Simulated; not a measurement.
TiS2 (P-3m1) from a database of computed structures at its r2SCAN+rVV10 geometry, run at 3 levels of theory. Spin-unpolarised throughout; all numbers are computed.

The LDA input:
```yaml
crystal:
  lattice:
    - [2.9477709452, -1.705441662, 0.1903350794]
    - [2.9477709452, 1.705441662, 0.1903350794]
    - [-0.3700345941, 0.0, 5.7294315081]
  atoms:
    - { symbol: Ti, position: [0.0, 0.0, 0.0] }
    - { symbol: S, position: [0.3333293176, 0.3333293176, 0.7551995251] }
    - { symbol: S, position: [0.6666706824, 0.6666706824, 0.2448004749] }
kpoints:
  mp_grid: { grid: [12, 12, 4] }
  band_path:
    path:
      - [0.0, 0.0, 0.0]
      - [0.4999998625, 0.4999996791, -1.52095e-05]
      - [0.3333332417, 0.6666664833, -1.52095e-05]
      - [0.0, 0.0, 0.4999999999]
      - [0.4999998625, 0.4999996791, 0.4999847904]
      - [0.3333332417, 0.6666664833, 0.4999847904]
    npoints: 1
hamiltonian:
  xc: lda
scf:
  occupations: { method: fermi_dirac, width: 0.02 }
  n_extra_bands: 4
output:
  forces: true
  stress: true
  eigenvalues: true
```

Main results, then, where recorded, the levels near the gap in eV from the Fermi energy (columns number the bands from 0), one row a point of the path (Γ, M, K, A, L, H):
```
Crystal: 3 atoms, lattice volume = 57.847 Å³
Symmetry: 4 space group operations
Space group: C2/m (ITA 12)
```
```
Basis set: ecut = 420 eV, 1123 PW (Γ)
k-points: 164 of 576
SCF converged after 7 iterations
Free energy (F): -4193.413364 eV
Internal energy: -4193.412551 eV  (E = F + TS)
E sigma→0 (E₀):  -4193.412958 eV
Entropy (-TS):   -0.000813 eV (-0.271 meV/atom)
Fermi energy:    7.432472 eV
--- Forces (eV/Å), atoms counted from 1 ---
  atom   1  Ti      0.00000      0.00000      0.00000
  atom   2  S     -0.01432      0.00000      0.22202
  atom   3  S       0.01432      0.00000    -0.22202
--- Stress (GPa, compression-positive) ---
       -5.803730       0.000000      -0.137305
        0.000000      -5.812690       0.000000
       -0.137305       0.000000      -3.686184
  P = ⅓ Tr σ = -5.1009 GPa (-51.009 kbar)
```
```tsv
band_8	band_9	band_10	band_11	band_12	band_13	band_14
-2.823	-0.056	0.095	0.095	0.429	0.429	0.884
-2.907	-2.660	-2.568	-1.557	0.196	1.471	1.864
-4.130	-2.597	-2.597	-2.337	1.062	1.755	1.755
-2.786	-2.395	-0.055	-0.055	0.412	0.412	1.485
-2.815	-2.794	-1.269	-1.256	-0.084	1.467	1.835
-3.871	-2.972	-2.176	-2.176	1.083	1.449	1.449
```

LDA gives no gap: the lowest nominally empty band dips 0.18 eV below the top of the last filled one (its bottom at L, the top at Γ), so the cell is a metal or semimetal at this level.

r2SCAN. Against the first input these blocks differ (the band path and keys that only write files left aside):
```yaml
hamiltonian:
  xc: r2scan
```

```
Basis set: ecut = 500 eV, 1473 PW (Γ)
k-points: 164 of 576
SCF converged after 9 iterations
Free energy (F): -4320.501569 eV
Internal energy: -4320.501523 eV  (E = F + TS)
E sigma→0 (E₀):  -4320.501546 eV
Entropy (-TS):   -0.000046 eV (-0.015 meV/atom)
Fermi energy:    7.616563 eV
--- Forces (eV/Å), atoms counted from 1 ---
  atom   1  Ti      0.00000      0.00000      0.00000
  atom   2  S     -0.00280      0.00000      0.04378
  atom   3  S       0.00280      0.00000    -0.04378
--- Stress (GPa, compression-positive) ---
        0.930523       0.000000      -0.001971
        0.000000       0.930329       0.000000
       -0.001979       0.000000       0.961558
  P = ⅓ Tr σ = 0.9408 GPa (9.408 kbar)
```
```tsv
band_8	band_9	band_10	band_11	band_12	band_13	band_14
-3.110	-0.211	-0.068	-0.068	0.549	0.549	1.089
-3.081	-2.947	-2.764	-1.781	0.327	1.623	2.055
-4.359	-2.814	-2.814	-2.565	1.257	1.899	1.899
-3.073	-2.518	-0.218	-0.218	0.535	0.535	1.680
-3.100	-3.015	-1.496	-1.459	0.076	1.616	2.022
-4.104	-3.176	-2.427	-2.427	1.278	1.628	1.628
```

With r2SCAN the valence top lies at Γ and the conduction bottom at L, 0.14 eV higher; the smallest vertical gap, at Γ, is 0.62 eV. With the atoms held, the mean pressure is +0.94 GPa (compression positive).

**Question.** Another run on the same cell gave
```
Basis set: ecut = 420 eV, 1123 PW (Γ)
k-points: 47 of 144
hybrid outer 1: dexx = +2.904e-2 eV, tail = 5.55e-5 eV
hybrid outer 2: dexx = +1.778e-6 eV, tail = 2.00e-8 eV, Δε = 4.68e-3 eV, ΔF = 5.20e-4 eV/Å
hybrid SCF converged: 2 outer / 18 inner (+8 warm-up)
Free energy (F): -4308.377134 eV
Fermi energy:    7.670979 eV
--- Forces (eV/Å), atoms counted from 1 ---
  atom   1  Ti      0.00000      0.00000      0.00000
  atom   2  S     -0.01539      0.00000      0.23866
  atom   3  S       0.01539      0.00000    -0.23866
--- Stress (GPa, compression-positive) ---
       -0.143010       0.000000      -0.024823
        0.000000      -0.144704       0.000000
       -0.024823       0.000000       0.240042
  P = ⅓ Tr σ = -0.0159 GPa (-0.159 kbar)
```
```tsv
band_8	band_9	band_10	band_11	band_12	band_13	band_14
-3.684	-0.495	-0.304	-0.304	0.855	0.855	1.487
-3.627	-3.515	-3.272	-2.200	0.559	2.125	2.612
-5.030	-3.361	-3.361	-3.111	1.703	2.404	2.404
-3.644	-2.967	-0.462	-0.462	0.841	0.841	2.103
-3.677	-3.574	-1.902	-1.880	0.311	2.108	2.577
-4.785	-3.745	-2.939	-2.938	1.738	2.119	2.119
```
Which level of theory and mesh gave it?

**Answer.** It is HSE06, judged by the exchange loop and the size of the gap (a near hybrid could fit too), on 6×6×4; the blocks that differ from the first input, but for the band path:
```yaml
kpoints:
  mp_grid: { grid: [6, 6, 4] }
hamiltonian:
  xc: hse06
```
With HSE06 the valence top lies at Γ and the conduction bottom at L, 0.61 eV higher; the smallest vertical gap, at Γ, is 1.16 eV. The mean stress, 0.0 GPa, is small, and the program warns that its thresholds are loose for a hybrid's stress.

Small level splittings and stresses of the hybrids carry the error of their coarser meshes.

Totals of different functionals can't be compared.

The meshes of the hybrids are coarse, so their gaps aren't converged to the digits shown.

Cost: 6 timed runs behind this (inputs of 3 atoms) took 3.6 to 74 s of wall time each (median 23 s), on 2 threads of AMD EPYC 7R13 (Zen 3), plus one NVIDIA H100 GPU for one of the runs. For example: LDA single point, 3.6 s on 2 threads; r2SCAN single point, 12 s on 2 threads; HSE06 single point, 37 s on one NVIDIA H100 GPU, with 2 threads; r2SCAN+rVV10 relaxation, 74 s on 2 threads. Launch command of the longest: `dft run input.yaml --threads 2 --pin off --max-ram 29491MiB --backend cpu --events-out ev --progress --plain --runs-dir out`. Each time covers all that its run computed. The hosts were shared, so the times are rough. The program was a development build.
